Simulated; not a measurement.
# TaS2 (P-3m1): further runs

The runs below take TaS2 through single point, equation of state, with rPW86-PBE.

Everything below comes from runs of the program. Logs are shortened: lines on timing, memory, paths and dates and some standing lists are left out, and cuts for length are marked.

**1. Starting point**

Symmetry: P-3m1, No. 164, trigonal system. The conventional cell has a = 3.350 Å, b = 3.350 Å, c = 5.860 Å, α = 90.00°, β = 90.00°, γ = 120.00°. Around Ta (site symmetry -3m) lie 6 S at 2.43 Å. S (site symmetry 3m) has 3 Ta at 2.43 Å as nearest neighbours.

**2. Single point, rPW86-PBE, 17.85 Å³/atom (volume scaled by 0.94)**

The input, input.yaml:

```yaml
crystal:
  lattice:
    - [3.2816134642, 0.0, 0.0]
    - [-1.6408067321, 2.8419606254, 0.0]
    - [0.0, 0.0, 5.7403745971]
  atoms:
    - { symbol: Ta, position: [0.0, 0.0, 0.0] }
    - { symbol: S, position: [0.6666666667, 0.3333333333, 0.75] }
    - { symbol: S, position: [0.3333333333, 0.6666666667, 0.25] }
hamiltonian:
  xc: { exchange: rpw86, correlation: pbe }
  pseudopotentials: { kind: paw }
kpoints:
  mp_grid: { grid: [9, 9, 5] }
scf:
  occupations: { method: fermi_dirac, width: 0.05 }
output:
  forces: true
  stress: true
  eigenvalues: true
```

Potentials or basis: built-in PAW.

Launch:

```sh
dft run input.yaml --threads 2 --pin off --max-ram 5120MiB --backend cpu --events-out ev --progress --plain --runs-dir out
```

Standard output:

```text
Warning: RAYON_NUM_THREADS=2 ignored (pool sized by the plan → 2); use --threads N
Engine: dft, aarch64-unknown-linux-gnu
Pseudopotentials: kind: paw
Pseudopotential: Ta, paw, valence charge 13, recommended cutoff 420 eV (normal), Ta.paw
Pseudopotential: S, paw, valence charge 6, recommended cutoff 420 eV (normal), S.paw
Functional definition: unnamed
  exchange = rpw86_x
  correlation = pbe_c
Crystal: 3 atoms, lattice volume = 53.536 Å³
Basis set: ecut = 420 eV, 1051 PW (Γ), exchange–correlation on 48×48×80 points (8 copies of the dense FFT grid, shifted against one another)
Bands: 17, of which v1, the nominal top of the filled ones, is band 13 counted from 1 (12 counted from 0)
Symmetry: 12 space group operations
Space group: P-3m1 (ITA 164), of the structure as read, at distance tolerance 3.8e-5 Å
k-points: 50 of 405
Non-local potential: Ta, projectors of the file, l = 0: 3, l = 1: 2, l = 2: 2, l = 3: 1
Non-local potential: S, projectors of the file, l = 0: 2, l = 1: 2, l = 2: 2
PAW form: soft (Blöchl's): semilocal exchange-correlation on the pseudo side does not see the compensation charge
PAW frozen core: Ta, regenerated for the run's functional, and the local potential with it (the file was generated under x = pbe(κ = 0.804, μ = 0.2195149727645171), c = pbe(β = 0.06672455060314922))
PAW frozen core: S, regenerated for the run's functional, and the local potential with it (the file was generated under x = pbe(κ = 0.804, μ = 0.2195149727645171), c = pbe(β = 0.06672455060314922))
PAW one-centre angular grid: Ta, 590 points (default); XC on 96 Gauss nodes
PAW one-centre angular grid: S, 110 points (default); XC on 64 Gauss nodes
Initial density: superposition of atomic densities (neutral atoms: chi_scale 0, normalization atom), corrected by the library's trained network
Initial wavefunctions: pseudopotential atomic-orbital guess
Functional: x = rpw86, c = pbe(β = 0.06672455060314922)
SCF iter   1: F=—  HF=-11839.637724 eV  |F-HF|=—  |Δ(HF+E_count)|=         —  Δρ=1.01e-2  dr2=1.44e-1  ethr=1.77e-3  ⟨swp⟩=5.9  Hψ=4916  notcnv=0
preconditioner: auto → Kerker (q_TF=auto, 2.403 Å⁻¹)  [metal: Δε(μ)=0.044 eV  Ē_g=9.476 eV  σ=0.050 eV  W_gap=0.22  n_scr=10 (ndim 8)  ℏωp=20.9 eV  f_vac=0.009  D(μ)=1.64/eV (n_scr^D=10)]
SCF iter   2: F=—  HF=-11839.612364 eV  |F-HF|=—  |Δ(HF+E_count)|=   2.54e-2  Δρ=2.84e-3  dr2=1.30e-2  ethr=5.74e-4  ⟨swp⟩=2.0  Hψ=1425  notcnv=0
SCF iter   3: F=—  HF=-11839.609535 eV  |F-HF|=—  |Δ(HF+E_count)|=   2.83e-3  Δρ=1.07e-3  dr2=1.62e-3  ethr=5.21e-5  ⟨swp⟩=1.6  Hψ=1037  notcnv=0
SCF iter   4: F=—  HF=-11839.609170 eV  |F-HF|=—  |Δ(HF+E_count)|=   3.65e-4  Δρ=3.21e-4  dr2=1.02e-4  ethr=6.47e-6  ⟨swp⟩=2.2  Hψ=1143  notcnv=0
SCF iter   5: F=—  HF=-11839.609155 eV  |F-HF|=—  |Δ(HF+E_count)|=   1.54e-5  Δρ=9.84e-5  dr2=1.14e-5  ethr=4.08e-7  ⟨swp⟩=2.0  Hψ=1230  notcnv=0
SCF iter   6: F=—  HF=-11839.609302 eV  |F-HF|=—  |Δ(HF+E_count)|=   1.47e-4  Δρ=2.29e-5  dr2=5.33e-7  ethr=4.56e-8  ⟨swp⟩=2.4  Hψ=1215  notcnv=0
SCF iter   7: F=-11839.609302 eV  HF=-11839.609302 eV  |F-HF|=1.56e-10  |Δ(HF+E_count)|=   4.50e-8  Δρ=6.40e-6  dr2=3.17e-8  ethr=4.00e-10  ⟨swp⟩=6.0  Hψ=3906  notcnv=0
SCF 1 converged in 7 iterations: F = -11839.609302 eV  dr2 = 3.17e-8
SCF converged after 7 iterations
Free energy (F): -11839.609302 eV
Harris-Foulkes:  -11839.609302 eV  (|F-HF|=1.56e-10)
Internal energy: -11839.595127 eV  (E = F + TS)
E sigma→0 (E₀):  -11839.602215 eV
Entropy (-TS):   -0.014174 eV (-4.725 meV/atom)
Fermi energy:    11.774305 eV
--- Per-component energies (eV) ---
  E_band       = -160.352472
  E_kinetic    = 590.528151
  E_local      = -1376.340819  (includes V_loc(G=0)·N_el)
  E_nonlocal   = 68.898503
  E_hartree    = 530.592368
  E_xc         = -420.328668
  E_vxc        = -383.566550  (∫ρ·V_xc dr)
  E_paw        = -9695.325828  (= ΣΔE_a)
  E_vpaw       = -121.057625  (= ΣTr[D̂ρ^β])
  E_aug_tail   = 0.000195  (compensation charges beyond the density's cutoff)
  E_ewald      = -1537.598270
  E_core_change = -0.020759  (= ΣΔE_core)
  E_smearing   = -0.014174  (= −TS)
  E_closure    = -0.000000  (closes the sum)
  Σ components = -11839.609302   (vs F -11839.609302, Δ=0.00e0)
--- Forces (eV/Å), atoms counted from 1 ---
  atom   1  Ta     0.00000000     0.00000000     0.00000000
  atom   2  S      0.00000000     0.00000000    -2.76733009
  atom   3  S     -0.00000000    -0.00000000     2.76733009
  max |Σ_I F_I| component: 1.73e-18 eV/Å
--- Stress (GPa, compression-positive) ---
       25.433501       0.000000       0.000000
       -0.000000      25.433501      -0.000000
        0.000000      -0.000000      27.877668
  P = ⅓ Tr σ = 26.2482 GPa (262.482 kbar)
--- Band table (eV; the first three rows and the last of 50) ---
  k-point 0: bands = ["-56.6481", "-23.2982", "-23.2193", "-23.2193", "-3.8051", "-1.4864", "4.4274", "7.2417", "7.2417", "10.3932", "10.9858", "10.9858", "11.7749", "11.7749", "12.0223", "16.1065", "16.1065"]
  k-point 1: bands = ["-56.6481", "-23.2983", "-23.2193", "-23.2193", "-3.7184", "-1.6749", "4.8058", "7.2519", "7.2519", "9.4807", "10.9317", "10.9317", "11.7633", "11.7633", "12.6257", "16.2672", "16.2672"]
  k-point 2: bands = ["-56.6481", "-23.2985", "-23.2193", "-23.2193", "-3.5449", "-1.9989", "5.6142", "7.2688", "7.2688", "8.2282", "10.8477", "10.8477", "11.7439", "11.7439", "13.1458", "16.5466", "16.5466"]
  k-point 49: bands = ["-56.6273", "-23.4916", "-23.4916", "-23.2070", "-1.4464", "-1.4464", "5.9253", "5.9253", "6.0592", "7.9205", "8.0523", "8.0523", "13.1039", "13.3608", "13.3608", "17.0902", "17.0902"]
```

Wall time 1.5 s (2 threads of Arm Neoverse V1, shared host); peak memory 0.33 GiB.

Results:

```
Free energy            : -11839.6093 eV
Pressure               : 26.2 GPa
Largest force          : 2.767 eV/Å
Band gap on the k mesh : none (metal or under the smearing width)
```

Caveat: the PAW data sets come from PBE, with cores solved anew for the run's functional, which leaves a small shift of forces and pressure; forces of over 1 eV/Å show positions far from the minimum, so gaps and moduli don't describe the material at rest.

**3. Single point, rPW86-PBE, 18.23 Å³/atom (volume scaled by 0.96)**

Edit input.yaml of step 2 so:

```diff
@@ -2,5 +2,5 @@
   lattice:
-    - [3.2816134642, 0.0, 0.0]
-    - [-1.6408067321, 2.8419606254, 0.0]
-    - [0.0, 0.0, 5.7403745971]
+    - [3.3047241796, 0.0, 0.0]
+    - [-1.6523620898, 2.8619750921, 0.0]
+    - [0.0, 0.0, 5.7808011022]
   atoms:
```

Potentials or basis: built-in PAW.

Launch:

```sh
dft run input.yaml --threads 2 --pin off --max-ram 5120MiB --backend cpu --events-out ev --progress --plain --runs-dir out
```

Wall time 1.5 s (2 threads of Arm Neoverse V1, shared host); peak memory 0.33 GiB.

It converged, with:

| Item | Value |
| --- | --- |
| Free energy | -11839.7802 eV |
| Pressure | 21.9 GPa |
| Largest force | 2.343 eV/Å |
| Band gap on the k mesh | none (metal or under the smearing width) |

Caveat: the PAW data sets come from PBE, with cores solved anew for the run's functional, which leaves a small shift of forces and pressure; forces of over 1 eV/Å show positions far from the minimum, so gaps and moduli don't describe the material at rest.

**4. Single point, rPW86-PBE, 18.60 Å³/atom (volume scaled by 0.98)**

Edit input.yaml of step 3 so:

```diff
@@ -2,5 +2,5 @@
   lattice:
-    - [3.3047241796, 0.0, 0.0]
-    - [-1.6523620898, 2.8619750921, 0.0]
-    - [0.0, 0.0, 5.7808011022]
+    - [3.3275161011, 0.0, 0.0]
+    - [-1.6637580505, 2.8817134751, 0.0]
+    - [0.0, 0.0, 5.8206699559]
   atoms:
```

Launch:

```sh
dft run input.yaml --threads 2 --pin off --max-ram 5120MiB --backend cpu --events-out ev --progress --plain --runs-dir out
```

It took 1.5 s on 2 threads of Arm Neoverse V1, shared host; peak memory 0.34 GiB.

The run converged. Its results:

```
Free energy            : -11839.9217 eV
Pressure               : 18.0 GPa
Largest force          : 1.947 eV/Å
Band gap on the k mesh : none (metal or under the smearing width)
```

Caveat: the PAW data sets come from PBE, with cores solved anew for the run's functional, which leaves a small shift of forces and pressure; forces of over 1 eV/Å show positions far from the minimum, so gaps and moduli don't describe the material at rest.

**5. Single point, rPW86-PBE, 18.98 Å³/atom**

Edit input.yaml of step 4 so:

```diff
@@ -2,5 +2,5 @@
   lattice:
-    - [3.3275161011, 0.0, 0.0]
-    - [-1.6637580505, 2.8817134751, 0.0]
-    - [0.0, 0.0, 5.8206699559]
+    - [3.35, 0.0, 0.0]
+    - [-1.675, 2.9011851027, 0.0]
+    - [0.0, 0.0, 5.86]
   atoms:
```

Launch:

```sh
dft run input.yaml --threads 2 --pin off --max-ram 5120MiB --backend cpu --events-out ev --progress --plain --runs-dir out
```

It took 1.5 s on 2 threads of Arm Neoverse V1, shared host; peak memory 0.34 GiB.

Results (log left out):

| Quantity | Value |
| --- | --- |
| Free energy | -11840.0365 eV |
| Pressure | 14.4 GPa |
| Largest force | 1.578 eV/Å |
| Band gap on the k mesh | none (metal or under the smearing width) |

Caveat: the PAW data sets come from PBE, with cores solved anew for the run's functional, which leaves a small shift of forces and pressure; forces of over 1 eV/Å show positions far from the minimum, so gaps and moduli don't describe the material at rest.

**6. Single point, rPW86-PBE, 19.36 Å³/atom (volume scaled by 1.02)**

Edit input.yaml of step 5 so:

```diff
@@ -2,5 +2,5 @@
   lattice:
-    - [3.35, 0.0, 0.0]
-    - [-1.675, 2.9011851027, 0.0]
-    - [0.0, 0.0, 5.86]
+    - [3.372186077, 0.0, 0.0]
+    - [-1.6860930385, 2.920398809, 0.0]
+    - [0.0, 0.0, 5.898809078]
   atoms:
```

Potentials or basis: built-in PAW.

Launch:

```sh
dft run input.yaml --threads 2 --pin off --max-ram 5120MiB --backend cpu --events-out ev --progress --plain --runs-dir out
```

Wall time 1.5 s (2 threads of Arm Neoverse V1, shared host); peak memory 0.34 GiB.

The run converged. Its results:

- Free energy: -11840.1270 eV
- Pressure: 11.1 GPa
- Largest force: 1.234 eV/Å
- Band gap on the k mesh: none (metal or under the smearing width)

Caveat: the PAW data sets come from PBE, with cores solved anew for the run's functional, which leaves a small shift of forces and pressure; forces of over 1 eV/Å show positions far from the minimum, so gaps and moduli don't describe the material at rest.

**7. Single point, rPW86-PBE, 19.74 Å³/atom (volume scaled by 1.04)**

Edit input.yaml of step 6 so:

```diff
@@ -2,5 +2,5 @@
   lattice:
-    - [3.372186077, 0.0, 0.0]
-    - [-1.6860930385, 2.920398809, 0.0]
-    - [0.0, 0.0, 5.898809078]
+    - [3.3940840028, 0.0, 0.0]
+    - [-1.6970420014, 2.939362969, 0.0]
+    - [0.0, 0.0, 5.9371141064]
   atoms:
```

Launch:

```sh
dft run input.yaml --threads 2 --pin off --max-ram 5120MiB --backend cpu --events-out ev --progress --plain --runs-dir out
```

Wall time 1.5 s (2 threads of Arm Neoverse V1, shared host); peak memory 0.34 GiB.

It converged, with:

* Free energy: -11840.1955 eV
* Pressure: 8.2 GPa
* Largest force: 0.912 eV/Å
* Band gap on the k mesh: none (metal or under the smearing width)

Caveat: the PAW data sets come from PBE, with cores solved anew for the run's functional, which leaves a small shift of forces and pressure.

**8. Single point, rPW86-PBE, 20.12 Å³/atom (volume scaled by 1.06)**

Edit input.yaml of step 7 so:

```diff
@@ -2,5 +2,5 @@
   lattice:
-    - [3.3940840028, 0.0, 0.0]
-    - [-1.6970420014, 2.939362969, 0.0]
-    - [0.0, 0.0, 5.9371141064]
+    - [3.4157029551, 0.0, 0.0]
+    - [-1.7078514776, 2.9580855309, 0.0]
+    - [0.0, 0.0, 5.9749311394]
   atoms:
```

Launch:

```sh
dft run input.yaml --threads 2 --pin off --max-ram 5120MiB --backend cpu --events-out ev --progress --plain --runs-dir out
```

It took 1.5 s on 2 threads of Arm Neoverse V1, shared host; peak memory 0.34 GiB.

The run converged. Its results:

- Free energy: -11840.2439 eV
- Pressure: 5.5 GPa
- Largest force: 0.612 eV/Å
- Band gap on the k mesh: none (metal or under the smearing width)

Caveat: the PAW data sets come from PBE, with cores solved anew for the run's functional, which leaves a small shift of forces and pressure.

**9. Equation of state, rPW86-PBE**

Potentials or basis: built-in PAW.

This step only gathers the single runs of the series.

Results:

```
Equilibrium volume                        : 21.03 Å³/atom (rough: see the caveat)
Bulk modulus at fixed shape and positions : 114 GPa (rough)
```

Energy against volume, from the lowest point:
```csv
volume (Å³/atom),energy (meV/atom)
17.845,211.55
18.225,154.57
18.605,107.41
18.984,69.14
19.364,38.97
19.744,16.15
20.123,0.00
```

Caveat: the potentials were made for another functional, which shifts forces and pressure; the minimum lies near or beyond the end of the volumes run; the cell was scaled at fixed shape and fractional positions, which overstates the stiffness of a crystal with free parameters, most of all of layers and chains. Spin-orbit coupling is left out, which matters for the levels of Ta.
